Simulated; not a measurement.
Ti3Nb:

```xyz
4
Lattice="-1.9776 1.9776 4.4915 1.9776 -1.9776 4.4915 1.9776 1.9776 -4.4915" Properties=species:S:1:pos:R:3 pbc="T T T"
Nb    0.0000    0.0000    0.0000
Ti    0.0000    0.0000    4.4915
Ti    1.9776    0.0000    2.2458
Ti    0.0000    1.9776    2.2458
```

The cell comes from a database or a generator and needn't be the stable form of this composition.

Base run:

* Program: an electronic-structure code
* Functional: PBEsol
* Potentials or basis: all-electron LAPW, scalar-relativistic
* Cutoff: 234 eV
* Density cutoff: 936 eV
* Basis error allowed: 0.001 eV/atom
* k mesh: 9 × 9 × 9
* Occupations: fermi-dirac, width 0.05 eV
* Spin: no spin polarisation

Its results: pressure -5.0 GPa.

Question: After a change of settings the same cell gave: pressure -9.2 GPa. Which change was it?
A. functional from PBEsol to LDA; basis error allowed from 0.001 eV/atom to 0.002 eV/atom
B. functional from PBEsol to r2SCAN; basis error allowed from 0.001 eV/atom to 0.002 eV/atom
C. basis error allowed from 0.001 eV/atom to 0.002 eV/atom

Answer: A.

Not every run made on this cell is shown here.

Wall time of the runs with 4 atoms in the input: PBEsol single point, 34 s; PBEsol band structure, 35 s; LDA band structure, 37 s; r2SCAN band structure, 40 s. They ran on 2 threads of Arm Neoverse V1. This isn't a like-for-like benchmark. The hosts were shared, so the times are rough. The program was a development build.
